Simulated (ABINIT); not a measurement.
Crystal: InRh.

```
In Rh
1.0
     3.19600    0.00000    0.00000
     0.00000    3.19600    0.00000
     0.00000    0.00000    3.19600
In Rh
1 1
Direct
  0.50000 0.50000 0.50000
  0.00000 0.00000 0.00000
```

Base run:

```yaml
Program: ABINIT 10.8.3 (patched build)
Functional: BLYP
Potentials_or_basis: JTH PAW PBE v2.0
Cutoff: 707 eV
k_mesh: 8 × 8 × 8
Occupations: fermi-dirac, width 0.05 eV
Spin: no spin polarisation
```

Its results: band gap on the k mesh none (metal or under the smearing width); pressure 14.7 GPa.

**Question.** The run is repeated on the same cell with these changes: functional from BLYP to AM05. What comes out?

**Answer.** Band gap on the k mesh none (metal or under the smearing width); pressure -2.3 GPa.

AM05 binds more tightly than BLYP, so the same cell stands under less pressure.

Caveats: the PAW data sets were made with another functional, which shifts forces and pressure a little; spin-orbit coupling is left out, which moves the levels of the heavy elements.

Wall times with 2 atoms in the input: BLYP band structure, 67 s; AM05 band structure, 69 s. They ran on one thread of Arm Neoverse V1. Launch command: `abinit run.abi > log 2>&1`. The times give a sense of scale, and aren't a controlled comparison. The hosts were shared with other jobs, which can slow a run.
